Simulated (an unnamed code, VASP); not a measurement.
Li2O: VASP beside the unnamed code

Contents of POSCAR:

```
Li2O
1.0
    0.0000000000      2.2402150000      2.3787850000
    2.2402150000      0.0000000000      2.3787850000
    2.2402150000      2.2402150000      0.0000000000
Li O
2 1
Direct
    0.2500000000      0.2500000000      0.2500000000
    0.7500000000      0.7500000000      0.7500000000
    0.0000000000      0.0000000000      0.0000000000
```

File INCAR.step1:

```
PREC = Accurate
ENCUT = 520
ISMEAR = 0
SIGMA = 0.05
LREAL = F
LASPH = T
NELM = 60
NBANDS = 13
GGA = PE
ALGO = Normal
EDIFF = 1E-4
LWAVE = T
LCHARG = F
```

INCAR.step2

```
PREC = Accurate
ENCUT = 520
EDIFF = 1E-6
ISMEAR = 0
SIGMA = 0.05
LREAL = F
LASPH = T
NELM = 60
ALGO = Normal
ISIF = 2
LWAVE = F
LCHARG = T
METAGGA = R2SCAN
LMIXTAU = T
LELF = T
LVHAR = T
NBANDS = 13
ISTART = 1
```

File KPOINTS:

```
regular mesh
0
Gamma
  8 8 8
```

Input for the unnamed code:

```yaml
crystal:
  lattice:
    - [0.0, 2.240215, 2.378785]
    - [2.240215, 0.0, 2.378785]
    - [2.240215, 2.240215, 0.0]
  atoms:
    - { symbol: Li, position: [0.25, 0.25, 0.25] }
    - { symbol: Li, position: [0.75, 0.75, 0.75] }
    - { symbol: O, position: [0.0, 0.0, 0.0] }
basis:
  ecutwfc: 500
kpoints:
  mp_grid: { grid: [8, 8, 8] }
hamiltonian:
  xc: r2scan
scf:
  occupations: { method: gaussian, width: 0.05 }
output:
  forces: true
  stress: true
  eigenvalues: true
  write_density: true
  write_potential: true
  elf: true
  volumetric_format: npy
```

Change from the starting cell: strain -0.030 along x and y, +0.030 along z, atoms carried along.

Alike in both runs: task single point; functional r2SCAN; k mesh 8 × 8 × 8; occupations gaussian, width 0.05 eV; no spin polarisation.

|  | VASP | unnamed code |
| --- | --- | --- |
| version | VASP 6.6.1 | unnamed code |
| potentials or method | VASP PAW PBE potentials, release 64 (Li_sv, O) | scalar-relativistic, plane waves, PAW |
| plane-wave cutoff (eV) | 520 | 500 |
| valence electrons in the cell | 12 | 12 |

```csv
,VASP,unnamed code,unnamed code less VASP
gap on the k mesh at the Fermi level (eV),5.59,5.63,+0.046
least direct gap on the mesh (eV),6.29,6.14,-0.151
```

With one functional, cell and mesh, what is left measures potentials, basis and numerics.

 A k mesh can miss the band edges.

How long it took:

|  | VASP | unnamed code |
| --- | --- | --- |
| wall time | not given | 2.7 s |
| run on | 1 core | 1 thread |
| processor | Intel Xeon Platinum 8488C (Sapphire Rapids) | Arm Neoverse V1 |
| launch command | `mpirun -np 1 vasp_std > vasp.out` | `dft run input.yaml --threads 1 --pin off --max-ram 2560MiB --backend cpu --events-out ev --progress --plain --runs-dir out` |

Each time is that of a single run on a host shared with other jobs, which can slow it. A run may also have computed things that aren't shown. The unnamed code was a development build.
